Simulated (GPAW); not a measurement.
# HgTe (Coloradoite) (F-43m) in GPAW: a series of runs

Aim: see how the results for HgTe (Coloradoite) move with the level of theory and the settings. Levels: PBE+D3(BJ), LDA, RPBE+D3(BJ). Tasks: equation of state.

Everything below comes from runs of GPAW 26.7.0. Logs are shortened: lines on timing, memory, paths and dates and some standing lists are left out, and cuts for length are marked. The log counts tension as positive stress, the text compression.

**Experimental background.**

A printed reference work, monograph reports, for a bulk crystal of HgTe: bulk modulus 43 GPa.

The results are compared with them further down.

### 1 The crystal as given

Symmetry: F-43m, No. 216, cubic system. Conventional cell: a = 6.429 Å, b = 6.429 Å, c = 6.429 Å, α = 90.00°, β = 90.00°, γ = 90.00°. Hg (site symmetry -43m) is surrounded by 4 Te at 2.78 Å. Te (site symmetry -43m) has 4 Hg at 2.78 Å as nearest neighbours.

### 2 Equation of state, PBE+D3(BJ)

The input, run.py:

```python
from ase import Atoms
from ase.calculators.mixing import SumCalculator
from ase.eos import EquationOfState
from ase.io import Trajectory
from ase.units import GPa
from dftd3.ase import DFTD3
from gpaw import GPAW, PW

atoms = Atoms(['Hg', 'Te'],
              cell=[[0.0, 3.2145, 3.2145],
                    [3.2145, 0.0, 3.2145],
                    [3.2145, 3.2145, 0.0]],
              scaled_positions=[[0.0, 0.0, 0.0],
                                [0.75, 0.75, 0.75]],
              pbc=True)

traj = Trajectory('eos.traj', 'w')
volumes, energies = [], []
for x in [0.94, 0.96, 0.98, 1.0, 1.02, 1.04, 1.06]:
    a = atoms.copy()
    a.set_cell(atoms.cell * x**(1 / 3), scale_atoms=True)
    calc = GPAW(mode=PW(600),
                xc='PBE',
                kpts={'size': (6, 6, 6), 'gamma': True},
                occupations={'name': 'fermi-dirac', 'width': 0.05},
                nbands=18,
                convergence={'density': 1e-05, 'energy': 1e-05},
                maxiter=150,
                txt=f'eos-{x:.2f}.txt')
    a.calc = SumCalculator([calc, DFTD3(method='pbe', damping='d3bj')])
    energies.append(a.get_potential_energy())
    volumes.append(a.get_volume())
    p = -a.get_stress()[:3].mean() / GPa
    calc.write(f'eos-{x:.2f}.gpw')
    traj.write(a)
    print(f'{x:.2f} {volumes[-1]:10.4f} A^3 {energies[-1]:14.6f} eV {p:9.3f} GPa', flush=True)

v0, e0, B = EquationOfState(volumes, energies, eos='birchmurnaghan').fit()
print(f'V0 = {v0:.4f} A^3, E0 = {e0:.6f} eV, B0 = {B / GPa:.2f} GPa')
```

Potentials or basis: GPAW PAW data sets (gpaw-data 1.2.1), pw.

The run is started by

```
OMP_NUM_THREADS=1 python run.py
```

Output:

```text
__  _  _
 | _ |_)|_||  |
 |__||  | ||/\| - 26.7.0

Input parameters:
  mode=PW(ecut=600.0),
  convergence={'density': 1e-05, 'energy': 1e-05},
  kpts=MonkhorstPack(size=(6, 6, 6), gamma=True),
  maxiter=150,
  nbands=18,
  occupations=Occupations(name='fermi-dirac', width=0.05),
  xc=XC(name='PBE')

Diagonalizing LCAO Hamiltonian
Converting LCAO to pw mode

                     Te

       Hg

Atoms  # Å, Bohr magnetons
|   | symbol |        x |        y |        z |    initial magnetic moments |
|---|--------|----------|----------|----------|-----------------------------|
| 0 |     Hg | 0.000000 | 0.000000 | 0.000000 | ( 0.0000,  0.0000,  0.0000) |
| 1 |     Te | 4.723319 | 4.723319 | 4.723319 | ( 0.0000,  0.0000,  0.0000) |

Unit cell  # Å
| periodic |        x |        y |        z |  lengths |    angles |
|----------|----------|----------|----------|----------|-----------|
|      yes | 0.000000 | 3.148880 | 3.148880 | 4.453188 | 60.000000 |
|      yes | 3.148880 | 0.000000 | 3.148880 | 4.453188 | 60.000000 |
|      yes | 3.148880 | 3.148880 | 0.000000 | 4.453188 | 60.000000 |

Number of symmetries: 24
Symmetry operations  # r_c * U_cc + t_c -> r_c
|    | kind |            matrix            |
|----|------|------------------------------|
|  0 |  E   |  1, 0, 0,  0, 1, 0,  0, 0, 1 |
|  1 |  σ   |  1, 0, 0,  0, 0, 1,  0, 1, 0 |
|  2 |  σ   |  1, 0,-1,  0, 1,-1,  0, 0,-1 |
|  3 |  C3  |  1, 0,-1,  0, 0,-1,  0, 1,-1 |
|  4 |  C3  |  1,-1, 0,  0,-1, 1,  0,-1, 0 |
|  5 |  σ   |  1,-1, 0,  0,-1, 0,  0,-1, 1 |
|  6 |  σ   |  0, 1, 0,  1, 0, 0,  0, 0, 1 |
|  7 |  C3  |  0, 1, 0,  0, 0, 1,  1, 0, 0 |
|  8 |  C2  |  0, 1,-1,  1, 0,-1,  0, 0,-1 |
|  9 |  S4  |  0, 1,-1,  0, 0,-1,  1, 0,-1 |
| 10 |  C3  |  0, 0, 1,  1, 0, 0,  0, 1, 0 |
| 11 |  σ   |  0, 0, 1,  0, 1, 0,  1, 0, 0 |
| 12 |  S4  |  0, 0,-1,  1, 0,-1,  0, 1,-1 |
| 13 |  C3  |  0, 0,-1,  0, 1,-1,  1, 0,-1 |
| 14 |  S4  |  0,-1, 1,  1,-1, 0,  0,-1, 0 |
| 15 |  C2  |  0,-1, 1,  0,-1, 0,  1,-1, 0 |
| 16 |  C3  |  0,-1, 0,  1,-1, 0,  0,-1, 1 |
| 17 |  S4  |  0,-1, 0,  0,-1, 1,  1,-1, 0 |
| 18 |  S4  | -1, 1, 0, -1, 0, 1, -1, 0, 0 |
| 19 |  C3  | -1, 1, 0, -1, 0, 0, -1, 0, 1 |
| 20 |  C3  | -1, 0, 1, -1, 1, 0, -1, 0, 0 |
| 21 |  S4  | -1, 0, 1, -1, 0, 0, -1, 1, 0 |
| 22 |  σ   | -1, 0, 0, -1, 1, 0, -1, 0, 1 |
| 23 |  C2  | -1, 0, 0, -1, 0, 1, -1, 1, 0 |

BZ-sampling:
  Number of BZ points: 216
  Number of IBZ points: 16

  Monkhorst-Pack size: [6, 6, 6]
  Monkhorst-Pack shift: [0.08333333333333333, 0.08333333333333333, 0.08333333333333333]

K-points  # in reciprocal-cell coordinates
|     |                                coordinates |     weight |
|-----|--------------------------------------------|------------|
|   0 | (  0.00000000,   0.00000000,   0.00000000) | 0.00462963 |
|   1 | (  0.16666667,   0.16666667,   0.00000000) | 0.02777778 |
|   2 | (  0.16666667,   0.16666667,   0.16666667) | 0.03703704 |
|   3 | (  0.33333333,   0.16666667,   0.16666667) | 0.05555556 |
|   4 | (  0.33333333,   0.33333333,  -0.33333333) | 0.05555556 |
|   5 | (  0.33333333,   0.33333333,   0.00000000) | 0.02777778 |
|   6 | (  0.33333333,   0.33333333,   0.16666667) | 0.11111111 |
|   7 | (  0.33333333,   0.33333333,   0.33333333) | 0.03703704 |
|   8 | (  0.50000000,   0.33333333,  -0.33333333) | 0.11111111 |
|   9 | (  0.50000000,   0.33333333,  -0.16666667) | 0.05555556 |
| ... |                                            |            |
|  15 | (  0.50000000,   0.50000000,   0.50000000) | 0.01851852 |

Plane wave coefficients: 2100
Cutoff: 600.0 eV

Spin-components: 1 (collinear spins)
Bands:           18
Projectors:      11
Spin-degeneracy: 2
Datatype:        complex128

Parallelization:
  kpt:    1
  domain: 1
  band:   1

Density:
  Valence electrons: 24.0
  Components: 1
  Grid points: [27 27 27]
  Charge: 0.0  # |e|

Potential:
  Grid points: [27 27 27]

species:
  Hg:
    name:    Mercury
    Z:       80.0
    valence: 18
    core:    62
    charge:  0.0  # [|e|]
    compensation charges:
      type: gauss
      rc: 0.41  # [Å]
      lmax: 2
    cutoffs:
      filter: 2.17  # [Å]
      core: 2.06  # [Å]
    projectors
    | kind |    occ | energy [eV] | rcut [Å] |
    |------|--------|-------------|----------|
    |   6s |  2.000 |      -6.783 |    1.307 |
    |   5p |  6.000 |     -66.572 |    1.291 |
    |   6p |  0.000 |      -1.056 |    1.291 |
    |   5d | 10.000 |      -9.891 |    1.302 |
    |    s |        |      20.429 |    1.307 |
    |    d |        |      17.320 |    1.302 |

    Using partial waves for Hg as LCAO basis

  Te:
    name:    Tellurium
    Z:       52.0
    valence: 6
    core:    46
    charge:  0.0  # [|e|]
    compensation charges:
      type: gauss
      rc: 0.36  # [Å]
      lmax: 2
    cutoffs:
      filter: 2.09  # [Å]
      core: 3.17  # [Å]
    projectors
    | kind |    occ | energy [eV] | rcut [Å] |
    |------|--------|-------------|----------|
    |   5s |  2.000 |     -15.089 |    1.180 |
    |   5p |  4.000 |      -5.955 |    1.196 |
    |    s |        |      12.123 |    1.180 |
    |    p |        |      21.256 |    1.196 |
    |    d |        |       0.000 |    1.238 |

    Using partial waves for Te as LCAO basis

Reference energy: -717946.462161  # eV

eigensolver:
  PPCG
  Converge bands: occupied
  niter=2

density mixing:
  MSR1-Mixer
  Pratt-step length: 0.05
  Maximum mixing coefficient: 0.75
  Old densities: 10
  SVD Regularization: 0.005
  Good broyden scale: 1.0
  Trust region scale: 1.0
  Backstep threshold: 4.0
  History deletion threshold: 6.0
  Fourier metric: weight=20.0, sigma=0.015

occupation numbers:
  Fermi-Dirac:
    width: 0.0500  # eV

poisson solver:
  ecut: 4800.0  # eV

xc functional:
  name: PBE with 2 nearest neighbor stencil

convergence criteria:
- Maximum integral of absolute [dens]ity change: 1e-05 electrons / valence electron
- Maximum [total energy] change in last 3 cyles: 1e-05 eV / valence electron
- Maximum integral of absolute [eigenst]ate change: 4e-08 eV^2 / valence electron
maximum number of iterations: 150

SCF iterations
|iter     | |      energy | eigst |  dens |
|---------|-|-------------|-------|-------|
|iter:   1| |   -4.395516 | -0.03 |       |
|iter:   2| |   -4.354166 | -2.04 | -1.43 |
|iter:   3| |   -4.238502 | -1.96 | -1.47 |
|iter:   4| |   -4.250609 | -2.69 | -1.88 |
|iter:   5| |   -4.257993 | -2.98 | -2.20 |
|iter:   6| |   -4.258333 | -4.38 | -3.26 |
|iter:   7| |   -4.258382 | -5.02 | -3.68 |
|iter:   8| |   -4.258383c| -6.68 | -4.28 |
|iter:   9| |   -4.258383c| -7.15 | -4.97 |
|iter:  10| |   -4.258383c| -7.88c| -5.53c|

Converged in 10 steps
Energy contributions relative to reference atoms: (reference = -717946.462161)

Energy contributions:
  Kinetic:          39.422057
  Coulomb:         -32.870482
  Zero:             -2.014694
  External:          0.000000
  Xc:               -8.794807
  Entropy:          -0.000915
  Spinorbit:         0.000000
  ----------------------------
  Free energy:      -4.258840
  Extrapolated:     -4.258383

dipole moment: (-16.955401, -16.955401, -16.955401)  # |e|*Ang

Fermi level: 5.525
Eigenvalues  # (at kpt = [0.000, 0.000, 0.000])
| band index |      eig [eV] | occ [0-2] |
|------------|---------------|-----------|
|          0 |       -58.359 |     2.000 |
|        ... |               |           |
|          5 |        -2.461 |     2.000 |
|          6 |        -2.461 |     2.000 |
|          7 |        -1.858 |     2.000 |
|          8 |        -1.858 |     2.000 |
|          9 |         5.086 |     2.000 |
|         10 |         5.489 |     1.339 |
|         11 |         5.489 |     1.339 |
|         12 |         5.489 |     1.339 |
|         13 |         9.599 |     0.000 |
|         14 |         9.599 |     0.000 |
|         15 |         9.599 |     0.000 |
|         16 |        12.008 |     0.000 |
|         17 |        15.301 |     0.000 |

No gap
No difference between direct/indirect transitions

Stress tensor  # eV/Ang^3
|         x |         y |         z |
|-----------|-----------|-----------|
| -0.053550 | -0.000000 |  0.000000 |
| -0.000000 | -0.053550 |  0.000000 |
|  0.000000 |  0.000000 | -0.053550 |

# Writing to eos-0.94.gpw (mode='')
```

Run time: 39 s. Hardware: 1 thread of AMD EPYC 9R45 (Zen 5), shared host; peak memory 0.25 GiB.

What came out:

| Item | Value |
| --- | --- |
| Equilibrium volume | 35.09 Å³/atom (rough: see the caveat) |
| Bulk modulus | 40 GPa (rough) |

Energy against volume, from the lowest point:
```
volume (Å³/atom)  energy (meV/atom)
          31.223              67.29
          31.887              44.17
          32.551              26.57
          33.215              13.86
          33.880               5.51
          34.544               1.02
          35.208               0.00
```

Caveat: the minimum lies near or beyond the end of the volumes run.

(Part 1 of 2 ends here.)
